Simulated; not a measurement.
**ScHg: checking dH/dP = V**

Computed with DFT r2SCAN, scalar-relativistic, plane waves, PAW. Run with 500 eV cutoff, 12×12×12 k-mesh, Gaussian smearing of 0.10 eV, no spin polarisation.

Starting point, cell and atoms relaxed:

```
Sc Hg
1.0
     3.49866    0.00000    0.00000
     0.00000    3.49866    0.00000
     0.00000    0.00000    3.49866
Sc Hg
1 1
Direct
  0.50000 0.50000 0.50000
  0.00000 0.00000 0.00000
```

Cell and atoms were relaxed at each target pressure within the start's symmetry (Pm-3m), at zero temperature; other phases can be more stable under pressure. H = E + PV with P the target; E is the free energy at the smearing used, whose derivative the pressure is, per atom and counted from zero pressure. The mesh named is that at zero pressure; some other pressures ran on another.

Spin–orbit coupling is left out, which can shift energies with elements as heavy as these.

| P (GPa) | V (Å³/atom) | E − E0 (meV) | H − H0 (meV) |
| --- | --- | --- | --- |
| 0 | 21.413 | 0.0 | 0.0 |
| 3 | 20.729 | 6.1 | 394.3 |
| 8 | 19.811 | 37.1 | 1026.3 |
| 15 | 18.817 | 107.4 | 1869.1 |
| 30 | 17.291 | 319.0 | 3556.7 |
| 60 | 15.365 | 844.8 | 6598.7 |

Task: Thermodynamics gives dH/dP = V along a relaxed path. Integrate V over P by the trapezoid rule and compare with the computed enthalpies.

Result: With 1 eV/Å³ = 160.22 GPa, each step adds the mean volume times ΔP / 160.22:
```tsv
P (GPa)	∫V dP (meV)	H − H0 (meV)	difference (meV)
3	394.5	394.3	0.3
8	1027.1	1026.3	0.9
15	1870.9	1869.1	1.9
30	3561.2	3556.7	4.5
60	6618.6	6598.7	19.8
```

V(P) curves upward, so the trapezoid rule runs high; integrating a smooth curve through the same points puts that excess at about 21.8 meV at 60 GPa, against the 19.8 meV found. What is left comes from the shape of V(P) between points this far apart, and from the mesh, the smearing and the stress tolerance.

Task: At 60 GPa, how much of the enthalpy change is stored energy and how much is the PV term?

Result: E rises by 845 meV/atom and PV is 60 × 15.365 / 160.22 = 5754 meV/atom, so PV makes 87 % of ΔH. So between rival structures at high pressure a small difference in volume can outweigh the difference in energy: 1 % of this volume is worth 57.5 meV/atom at this pressure.

Task: What bulk modulus do the lowest pressures give?

Result: From the pressures that the runs reached, -3.01 GPa (22.229 Å³) and 3.00 GPa (20.729 Å³), B = −ΔP/Δln V = 6.01 / 0.0699 = 86 GPa, a mean over that range.

Run times: 7 of the runs behind this (inputs of 2 atoms) needed 37 to 44 s of wall time each (median 38 s), on one thread of Arm Neoverse V1 or Arm Neoverse V2. Of these: r2SCAN cell relaxation, 38 s. Launch command: `dft run input.yaml --threads 1 --pin off --max-ram 2560MiB --backend cpu --events-out ev --progress --plain --runs-dir out`. The hosts were shared, and the program was a development build.
